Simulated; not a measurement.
# FePbO3 (Pm-3m): further runs

The runs below take FePbO3 through single point, with PBEsol.

Everything below comes from runs of the program. Logs are shortened: lines on timing, memory, paths and dates and some standing lists are left out, and cuts for length are marked.

## 1. Starting point

It takes space group Pm-3m (No. 221, cubic). The conventional cell has a = 3.948 Å, b = 3.948 Å, c = 3.948 Å, α = 90.00°, β = 90.00°, γ = 90.00°. Pb (site symmetry m-3m) has 12 O at 2.79 Å as nearest neighbours. Fe (site symmetry m-3m) has 6 O at 1.97 Å as nearest neighbours. O (site symmetry 4/mmm) is surrounded by 2 Fe at 1.97 Å.

Measurements of this composition are mostly on another form, of space group No. 63.

## 2. Single point, PBEsol, collinear spin, ferromagnetic start

Contents of input.yaml:

```yaml
crystal:
  lattice:
    - [3.947544, 0.0, 0.0]
    - [0.0, 3.947544, 0.0]
    - [0.0, 0.0, 3.947544]
  atoms:
    - { symbol: Pb, position: [0.0, 0.0, 0.0] }
    - { symbol: Fe, position: [0.5, 0.5, 0.5], spin: 3.8 }
    - { symbol: O, position: [0.0, 0.5, 0.5] }
    - { symbol: O, position: [0.5, 0.0, 0.5] }
    - { symbol: O, position: [0.5, 0.5, 0.0] }
hamiltonian:
  xc: pbesol
  pseudopotentials: { kind: paw }
magnetization:
  spin_polarized: true
  initial_magnetization: 3.8
  spin_locking: { lock_magnetization: hard }
kpoints:
  mp_grid: { grid: [6, 6, 6] }
scf:
  occupations: { method: fermi_dirac, width: 0.05 }
  lower_state_search: "off"
output:
  forces: true
  stress: true
  eigenvalues: true
```

Potentials or basis: built-in PAW.

The run is started by

```
dft run input.yaml --threads 2 --pin off --max-ram 5632MiB --backend cpu --events-out ev --progress --plain --runs-dir out
```

What it wrote:

```text
Warning: output.stress: scf.convergence.dr2_threshold = 1e-7 eV (the SCF's general default) is looser than the 5e-10 eV advised for a printed stress (1e-10 eV for each atom of the cell: 5). What an SCF threshold leaves in a stress goes as its square root, and in the free energy as the threshold itself, and one threshold admits the most on a small cell: of the crystals measured, under no hybrid functional and no lock of the moments, on runs that ended without the residual-converged pass, on stresses that held no estimate of that error, the worst erred by over 100 MPa in a component at 1e-7 eV an atom and by under 5 at 1e-10. Set scf.convergence.dr2_threshold to 5e-10 eV or tighter. The threshold is an SCF's pass mark: one that does not reach it within its budget of iterations ends unconverged, or closes short of it on a stop that the run arms, and scf.convergence.dr2_threshold's page says what that costs each kind of run
Warning: RAYON_NUM_THREADS=2 ignored (pool sized by the plan → 2); use --threads N
Engine: dft, aarch64-unknown-linux-gnu
Pseudopotentials: kind: paw
Pseudopotential: Pb, paw, valence charge 14, recommended cutoff 420 eV (normal), Pb.paw
Pseudopotential: Fe, paw, valence charge 16, recommended cutoff 420 eV (normal), Fe.paw
Pseudopotential: O, paw, valence charge 6, recommended cutoff 420 eV (normal), O.paw
Functional definition: PBEsol
  exchange = pbesol_x
  correlation = pbesol_c
Crystal: 5 atoms, lattice volume = 61.515 Å³
Basis set: ecut = 420 eV, 1213 PW (Γ), exchange–correlation on 54×54×54 points (8 copies of the dense FFT grid, shifted against one another)
Bands: 32, of which v1, the nominal top of the filled ones, is band 24 counted from 1 (23 counted from 0)
Symmetry: 48 space group operations
Space group: Pm-3m (ITA 221), of the structure as read, at distance tolerance 3.9e-5 Å
Magnetic group: BNS 221.92 (UNI 1594), of the structure as read, at distance tolerance 3.9e-5 Å
k-points: 20 of 216
Non-local potential: Pb, projectors of the file, l = 0: 2, l = 1: 2, l = 2: 2, l = 3: 2
Non-local potential: Fe, projectors of the file, l = 0: 3, l = 1: 2, l = 2: 3, l = 3: 1
Non-local potential: O, projectors of the file, l = 0: 2, l = 1: 2, l = 2: 1
PAW form: soft (Blöchl's): semilocal exchange-correlation on the pseudo side does not see the compensation charge
PAW frozen core: Pb, regenerated for the run's functional, and the local potential with it (the file was generated under x = pbe(κ = 0.804, μ = 0.2195149727645171), c = pbe(β = 0.06672455060314922))
PAW frozen core: Fe, regenerated for the run's functional, and the local potential with it (the file was generated under x = pbe(κ = 0.804, μ = 0.2195149727645171), c = pbe(β = 0.06672455060314922))
PAW frozen core: O, regenerated for the run's functional, and the local potential with it (the file was generated under x = pbe(κ = 0.804, μ = 0.2195149727645171), c = pbe(β = 0.06672455060314922))
PAW one-centre angular grid: Pb, 590 points (default); XC on 64 Gauss nodes
PAW one-centre angular grid: Fe, 590 points (default); XC on 64 Gauss nodes
PAW one-centre angular grid: O, 110 points (default); XC on 64 Gauss nodes
Initial density: superposition of atomic densities (chi_scale 0.1, normalization cell, long waves kept (reshape's long-wave potential 0.00 eV rms))
Starting moments: Σ|m| = 3.8 μB on 1 of 5 sites
Initial wavefunctions: pseudopotential atomic-orbital guess
Functional: x = pbesol(κ = 0.804, μ = 0.12345679012345678), c = pbesol(β = 0.046)
SCF iter   1: F=—  HF=-17887.343178 eV  |F-HF|=—  |Δ(HF+E_count)|=         —  Δρ=2.65e-1 (↑4.72e-2 ↓2.65e-1)  dr2=6.15e1  dr2_m=7.29e0  M=3.800 μB ∫|m|=3.802 μB  β_m=0.30  ethr=3.10e-3  ⟨swp⟩=6.2  Hψ=5040  notcnv=0  defer=2
preconditioner: auto → Kerker (q_TF=auto, 2.618 Å⁻¹)  [metal: Δε(μ)=0.018 eV  Ē_g=13.195 eV  σ=0.050 eV  W_gap=0.09  n_scr=18 (ndim 8)  ℏωp=29.9 eV  f_vac=0.000  D(μ)=5.28/eV (n_scr^D=80)]
spin=Collinear: Kerker preconditioning applied to the charge; magnetization (m = ρ↑ − ρ↓) channel mixes plain (no charge-response kernel on spin).
SCF iter   2: F=—  HF=-17887.559060 eV  |F-HF|=—  |Δ(HF+E_count)|=   2.16e-1  Δρ=1.26e-1 (↑9.17e-2 ↓1.26e-1)  dr2=2.19e1  dr2_m=3.81e-1  M=3.800 μB ∫|m|=3.824 μB  β_m=0.25  ethr=3.10e-3  ⟨swp⟩=3.7  Hψ=3210  notcnv=0  defer=56
SCF iter   3: F=—  HF=-17884.551393 eV  |F-HF|=—  |Δ(HF+E_count)|=    3.01e0  Δρ=5.96e-2 (↑4.05e-2 ↓5.96e-2)  dr2=4.16e0  dr2_m=1.57e-1  M=3.800 μB ∫|m|=3.829 μB  β_m=0.53  ethr=3.10e-3  ⟨swp⟩=3.0  Hψ=2889  notcnv=0  defer=63
SCF iter   4: F=—  HF=-17884.447758 eV  |F-HF|=—  |Δ(HF+E_count)|=   1.04e-1  Δρ=3.70e-2 (↑1.27e-2 ↓3.70e-2)  dr2=1.78e0  dr2_m=1.10e-1  M=3.800 μB ∫|m|=3.807 μB  β_m=0.59  ethr=3.10e-3  ⟨swp⟩=3.0  Hψ=2756  notcnv=0  defer=66
SCF iter   5: F=—  HF=-17884.327481 eV  |F-HF|=—  |Δ(HF+E_count)|=   1.20e-1  Δρ=6.30e-3 (↑6.30e-3 ↓3.62e-3)  dr2=4.40e-2  dr2_m=4.84e-3  M=3.800 μB ∫|m|=3.840 μB  β_m=0.63  ethr=3.10e-3  ⟨swp⟩=1.9  Hψ=1691  notcnv=0  defer=65
SCF iter   6: F=—  HF=-17884.326985 eV  |F-HF|=—  |Δ(HF+E_count)|=   4.96e-4  Δρ=7.30e-3 (↑1.36e-3 ↓7.30e-3)  dr2=4.64e-2  dr2_m=7.83e-3  M=3.800 μB ∫|m|=3.841 μB  β_m=0.63  ethr=9.17e-5  ⟨swp⟩=2.4  Hψ=2062  notcnv=0  defer=65
SCF iter   7: F=—  HF=-17884.327654 eV  |F-HF|=—  |Δ(HF+E_count)|=   6.70e-4  Δρ=8.58e-3 (↑1.61e-3 ↓8.58e-3)  dr2=6.70e-2  dr2_m=7.30e-3  M=3.800 μB ∫|m|=3.841 μB  β_m=0.81  ethr=9.17e-5  ⟨swp⟩=1.3  Hψ=1231  notcnv=0  defer=65
SCF iter   8: F=—  HF=-17884.324491 eV  |F-HF|=—  |Δ(HF+E_count)|=   3.16e-3  Δρ=5.74e-3 (↑1.37e-3 ↓5.74e-3)  dr2=3.12e-2  dr2_m=2.97e-3  M=3.800 μB ∫|m|=3.842 μB  β_m=0.64  ethr=9.17e-5  ⟨swp⟩=1.0  Hψ=1226  notcnv=0  defer=65
SCF iter   9: F=—  HF=-17884.322092 eV  |F-HF|=—  |Δ(HF+E_count)|=   2.40e-3  Δρ=2.54e-3 (↑6.52e-4 ↓2.54e-3)  dr2=6.08e-3  dr2_m=6.03e-4  M=3.800 μB ∫|m|=3.842 μB  β_m=0.57  ethr=6.50e-5  ⟨swp⟩=1.8  Hψ=1374  notcnv=0  defer=65
SCF iter  10: F=—  HF=-17884.321583 eV  |F-HF|=—  |Δ(HF+E_count)|=   5.09e-4  Δρ=8.88e-4 (↑2.08e-4 ↓8.88e-4)  dr2=7.36e-4  dr2_m=7.54e-5  M=3.800 μB ∫|m|=3.842 μB  β_m=0.55  ethr=1.27e-5  ⟨swp⟩=1.0  Hψ=1261  notcnv=0  defer=65
SCF iter  11: F=—  HF=-17884.321515 eV  |F-HF|=—  |Δ(HF+E_count)|=   6.87e-5  Δρ=5.11e-5 (↑1.55e-5 ↓5.11e-5)  dr2=1.70e-6  dr2_m=4.04e-7  M=3.800 μB ∫|m|=3.842 μB  β_m=0.78  ethr=1.53e-6  ⟨swp⟩=1.1  Hψ=1258  notcnv=0  defer=65
SCF iter  12: F=—  HF=-17884.321514 eV  |F-HF|=—  |Δ(HF+E_count)|=   3.87e-7  Δρ=1.58e-5 (↑6.07e-6 ↓1.58e-5)  dr2=1.60e-7  dr2_m=3.62e-8  M=3.800 μB ∫|m|=3.842 μB  β_m=0.89  ethr=3.54e-9  ⟨swp⟩=2.5  Hψ=1963  notcnv=0  defer=65
iter 13 met the thresholds in force, and the SCF goes on: an eigenvalue changes by 0.81 meV, over its tolerance of 0.50 meV (output.eigenvalues, Limitations)
SCF iter  13: F=-17884.321514 eV  HF=-17884.321514 eV  |F-HF|=2.31e-8  |Δ(HF+E_count)|=   7.47e-8  Δρ=5.43e-6 (↑2.64e-6 ↓5.43e-6)  dr2=3.05e-8  dr2_m=1.72e-9  M=3.800 μB ∫|m|=3.842 μB  β_m=0.94  ethr=2.08e-10  ⟨swp⟩=10.1  Hψ=5280  notcnv=0
iter 14 met the thresholds in force, and the SCF goes on: an eigenvalue changes by 1.33 meV, over its tolerance of 0.50 meV (output.eigenvalues, Limitations)
SCF iter  14: F=-17884.321514 eV  HF=-17884.321514 eV  |F-HF|=5.44e-8  |Δ(HF+E_count)|=   6.23e-9  Δρ=6.64e-6 (↑3.36e-6 ↓6.64e-6)  dr2=5.78e-8  dr2_m=1.81e-9  M=3.800 μB ∫|m|=3.842 μB  β_m=1.00  ethr=6.35e-11  ⟨swp⟩=1.8  Hψ=3707  notcnv=0
Mixer restart at iter 14: flushing history
SCF iter  15: F=-17884.321510 eV  HF=-17884.321515 eV  |F-HF|=4.49e-6  |Δ(HF+E_count)|=   4.42e-7  Δρ=6.26e-5 (↑2.58e-5 ↓6.26e-5)  dr2=4.66e-6  dr2_m=2.09e-7  M=3.800 μB ∫|m|=3.842 μB  β_m=1.00  ethr=6.35e-11  ⟨swp⟩=2.8  Hψ=2267  notcnv=0  κ⁻¹=1.0e0(r=1)
SCF iter  16: F=-17884.321514 eV  HF=-17884.321514 eV  |F-HF|=6.48e-10  |Δ(HF+E_count)|=   4.46e-7  Δρ=7.24e-7 (↑5.44e-7 ↓7.24e-7)  dr2=7.80e-10  dr2_m=1.57e-11  M=3.800 μB ∫|m|=3.842 μB  ethr=6.35e-11  ⟨swp⟩=2.0  Hψ=4352  notcnv=0
SCF 1 converged in 16 iterations: F = -17884.321514 eV  dr2 = 7.80e-10
SCF converged after 16 iterations
Stability checked in part: among states of this total moment the steps that led to this state did not find it unstable. No probe was made; neither looks for a lower state of another moment (fixed_total_moment; see scf.lower_state_search)
an eigenvalue changed by more than its tolerance at an iteration that met the thresholds in force, so the SCF went on 2 times, its first undamped step at iteration 14: the last check found none over its tolerance
Magnetization: 3.8000 μB (25.9000 up, 22.1000 down)
Absolute magnetization: 3.8421 μB (∫|ρ↑−ρ↓|, with the PAW one-centre terms)
Spin contamination: 0.0586 ħ² per cell (⟨S²⟩ above its minimum at these occupations)
Per-site moments (μB) at R_I (Å): [(0.026224960606579185, 1.151425741715811), (2.8951833069038644, 0.8141809500000001), (0.183413633723603, 0.8141809500000001), (0.1834136337236017, 0.8141809500000001), (0.183413633723602, 0.8141809500000001)]
Free energy (F): -17884.321514 eV
Harris-Foulkes:  -17884.321514 eV  (|F-HF|=6.48e-10)
Internal energy: -17884.306961 eV  (E = F + TS)
E sigma→0 (E₀):  -17884.314238 eV
Entropy (-TS):   -0.014553 eV (-2.911 meV/atom)
Fermi energy:    10.347555 (↑ 10.312264, ↓ 10.382847) eV
--- Per-component energies (eV) ---
  E_band       = -343.376196
  E_kinetic    = 1142.184322
  E_local      = -4551.291179  (includes V_loc(G=0)·N_el)
  E_nonlocal   = 716.876278
  E_hartree    = 1816.350006
  E_xc         = -551.287212
  E_vxc        = -559.854624  (∫ρ·V_xc dr)
  E_paw        = -12038.564198  (= ΣΔE_a)
  E_vpaw       = -723.999557  (= ΣTr[D̂ρ^β])
  E_aug_tail   = 0.007863  (compensation charges beyond the density's cutoff)
  E_ewald      = -4418.930025
  E_core_change = 0.347182  (= ΣΔE_core)
  E_smearing   = -0.014553  (= −TS)
  E_closure    = 0.000000  (closes the sum)
  Σ components = -17884.321514   (vs F -17884.321514, Δ=0.00e0)
--- Forces (eV/Å), atoms counted from 1 ---
  atom   1  Pb    -0.00000000     0.00000000     0.00000000
  atom   2  Fe     0.00000000    -0.00000000     0.00000000
  atom   3  O      0.00000000     0.00000000     0.00000000
  atom   4  O      0.00000000    -0.00000000     0.00000000
  atom   5  O      0.00000000    -0.00000000     0.00000000
  max |Σ_I F_I| component: 1.36e-28 eV/Å
--- Stress (GPa, compression-positive) ---
      -12.986058       0.000000       0.000000
        0.000000     -12.986058       0.000000
        0.000000       0.000000     -12.986058
  P = ⅓ Tr σ = -12.9861 GPa (-129.861 kbar)
--- Band table (eV; the first three rows and the last of 40) ---
  k-point 0 ↑: bands = ["-79.5817", "-45.6855", "-45.6855", "-45.6855", "-8.2082", "-6.7215", "-6.7215", "-5.1952", "-5.1952", "-5.1952", "-5.0932", "-5.0932", "4.3360", "5.4537", "5.4537", "5.4537", "6.7711", "6.7711", "6.7711", "7.9331", "7.9331", "8.5142", "8.5142", "8.5142", "8.7676", "8.7676", "8.7676", "17.6713", "17.6713", "17.6713", "18.5388", "20.1424"]
  k-point 1 ↑: bands = ["-79.5817", "-45.6858", "-45.6855", "-45.6855", "-8.0917", "-6.7515", "-6.6819", "-5.2072", "-5.2072", "-5.1943", "-5.1400", "-5.0926", "3.7525", "5.4192", "5.5185", "5.5185", "6.6395", "6.6395", "6.7707", "7.8649", "7.9330", "8.4587", "8.6547", "8.6547", "8.8158", "8.8158", "9.5885", "16.1207", "17.3529", "17.3529", "19.1409", "20.5293"]
  k-point 2 ↑: bands = ["-79.5817", "-45.6864", "-45.6855", "-45.6855", "-7.8039", "-6.8664", "-6.5944", "-5.2416", "-5.2310", "-5.2310", "-5.1925", "-5.0919", "3.1746", "4.5794", "5.6431", "5.6431", "6.4343", "6.4343", "6.7700", "7.9328", "8.3525", "8.8345", "8.8345", "8.9652", "8.9652", "8.9716", "10.3283", "14.1231", "16.7738", "16.7738", "20.3703", "21.4362"]
  k-point 19 ↓: bands = ["-75.9383", "-42.1323", "-42.1323", "-42.1323", "-6.6830", "-6.6830", "-6.6830", "-5.1391", "-5.1391", "-4.8562", "-4.8562", "-4.8562", "3.9718", "4.6654", "5.0018", "5.0018", "5.0018", "5.6326", "5.6326", "10.0197", "10.0197", "10.0197", "11.3428", "11.3428", "11.3428", "14.4083", "14.4083", "16.9841", "16.9841", "16.9841", "20.7682", "20.7682"]
```

It took 5.4 s on 2 threads of Arm Neoverse V2, shared host; peak memory 0.37 GiB.

What came out:

```yaml
Free_energy: -17884.3215 eV
Pressure: -13.0 GPa
Net_moment: 3.80 μB per cell
Absolute_moment: 3.84 μB per cell
Site_moments: Pb +0.03; Fe +2.90; O +0.18 μB
```

Caveat: the pressure holds a Pulay correction of +0.7 GPa for the finite cutoff; the total moment is fixed, so each spin has its own Fermi level; a cell with one magnetic atom can't hold antiferromagnetic order, which such compounds often take; the PAW data sets come from PBE, with cores solved anew for the run's functional, which leaves a small shift of forces and pressure; the thresholds are loose for stress.

## 3. Single point, PBEsol, collinear spin, ferromagnetic start

input.yaml: that of step 2 with these lines changed.

```diff
@@ -7,3 +7,3 @@
     - { symbol: Pb, position: [0.0, 0.0, 0.0] }
-    - { symbol: Fe, position: [0.5, 0.5, 0.5], spin: 3.8 }
+    - { symbol: Fe, position: [0.5, 0.5, 0.5], spin: 4.5 }
     - { symbol: O, position: [0.0, 0.5, 0.5] }
@@ -16,3 +16,3 @@
   spin_polarized: true
-  initial_magnetization: 3.8
+  initial_magnetization: 4.5
   spin_locking: { lock_magnetization: hard }
```

Potentials or basis: built-in PAW.

The run is started by

```
dft run input.yaml --threads 2 --pin off --max-ram 5632MiB --backend cpu --events-out ev --progress --plain --runs-dir out
```

Wall time 3.5 s (2 threads of Arm Neoverse V2, shared host); peak memory 0.36 GiB.

It converged, with:

```
Free energy     : -17884.1232 eV
Pressure        : -9.3 GPa
Net moment      : 4.50 μB per cell
Absolute moment : 4.51 μB per cell
Site moments    : Pb +0.03; Fe +3.21; O +0.29 μB
```

Caveat: the pressure holds a Pulay correction of +0.7 GPa for the finite cutoff; the total moment is fixed, so each spin has its own Fermi level; a cell with one magnetic atom can't hold antiferromagnetic order, which such compounds often take; the PAW data sets come from PBE, with cores solved anew for the run's functional, which leaves a small shift of forces and pressure; the thresholds are loose for stress.

## 4. Single point, PBEsol, collinear spin, ferromagnetic start

input.yaml: that of step 3 with these lines changed.

```diff
@@ -7,3 +7,3 @@
     - { symbol: Pb, position: [0.0, 0.0, 0.0] }
-    - { symbol: Fe, position: [0.5, 0.5, 0.5], spin: 4.5 }
+    - { symbol: Fe, position: [0.5, 0.5, 0.5], spin: 6.0 }
     - { symbol: O, position: [0.0, 0.5, 0.5] }
@@ -16,3 +16,3 @@
   spin_polarized: true
-  initial_magnetization: 4.5
+  initial_magnetization: 6.0
   spin_locking: { lock_magnetization: hard }
@@ -27 +27,5 @@
   eigenvalues: true
+  write_density: true
+  write_potential: true
+  elf: true
+  volumetric_format: npy
```

The run is started by

```
dft run input.yaml --threads 2 --pin off --max-ram 5632MiB --backend cpu --events-out ev --progress --plain --runs-dir out
```

Run time: 4.5 s. Hardware: 2 threads of Arm Neoverse V2, shared host; peak memory 0.38 GiB.

It converged, with:

| Property | Result |
| --- | --- |
| Free energy | -17882.5812 eV |
| Pressure | 2.6 GPa |
| Net moment | 6.00 μB per cell |
| Absolute moment | 6.02 μB per cell |
| Site moments | Pb +0.03; Fe +3.78; O +0.56 μB |

Caveat: the pressure holds a Pulay correction of +0.7 GPa for the finite cutoff; the total moment is fixed, so each spin has its own Fermi level; a cell with one magnetic atom can't hold antiferromagnetic order, which such compounds often take; the PAW data sets come from PBE, with cores solved anew for the run's functional, which leaves a small shift of forces and pressure; the thresholds are loose for stress. Spin-orbit coupling is left out, which matters for the levels of Pb.

## 5. The runs side by side

| fixed moment (μB) | pressure (GPa) | moment (μB) |
| --- | --- | --- |
| 3.8 | -13.0 | 3.80 |
| 4.5 | -9.3 | 4.50 |
| 6.0 | 2.6 | 6.00 |

Alike in all rows: task single point; level PBEsol; potentials or basis built-in PAW; spin collinear, ferromagnetic start; cell as given; k mesh 6 × 6 × 6; cutoff (eV) 420; smearing fermi-dirac 0.05 eV.

Caveats: the total moment is fixed, so each spin has its own Fermi level; a cell with one magnetic atom can't hold antiferromagnetic order, which such compounds often take; the PAW data sets come from PBE, with cores solved anew for the run's functional, which leaves a small shift of forces and pressure; the thresholds are loose for stress.

Total energies depend on the potentials used, so only differences within one code and one set of settings carry meaning.
